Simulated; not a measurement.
## How far is PAW off for Yb?

```yaml
crystal:
  lattice:
    - [3.89102, 0.00000, 0.00000]
    - [-1.94551, 3.36972, 0.00000]
    - [0.00000, 0.00000, 6.44019]
  atoms:
    - { symbol: Yb, position: [0.66667, 0.33333, 0.75000] }
    - { symbol: Yb, position: [0.33333, 0.66667, 0.25000] }
```

Atom numbers follow the list: Yb1, Yb2.

Structure from Materials Project entry mp-141 (possibly hypothetical), not relaxed further. The listed cell was then made from it by scaling, straining or moving an atom.

Semilocal functionals without a Hubbard term describe localised f shells poorly; where the shell is localised, the real material differs.

No spin–orbit coupling, which matters for the heavy atoms here.

Levels of theory: DFT, r2SCAN, PAW with the program's default frozen-core files, scalar-relativistic; DFT, r2SCAN, all-electron LAPW, scalar-relativistic.

For PAW: a Γ-centred 12×12×7 k mesh, Fermi–Dirac smearing of 0.03 eV, cutoff 500 eV, no spin polarisation; the PAW files were made with PBE, and the program remakes their frozen cores for this functional. LAPW targets a basis error of 1 meV/atom. The runs share mesh, smearing and spin set-up. Plane-wave (PAW) pressures include the program's estimate of the Pulay term.

Stress and pressure are positive in compression.

The change that made this cell: volume scaled by 1.03.

```json
{"quantity": "pressure (GPa)", "PAW": "-2.59", "LAPW": "-2.58"}
{"quantity": "stress xx (GPa)", "PAW": "-2.56", "LAPW": "-2.55"}
{"quantity": "stress zz (GPa)", "PAW": "-2.65", "LAPW": "-2.63"}
```

PAW's pressure differs from the LAPW value by about 0.01 GPa or less.

Of two timed runs behind this (inputs of 2 atoms), the shorter took 35 s of wall time and the longer 37 s, on one thread (processor not recorded). The program was a development build.
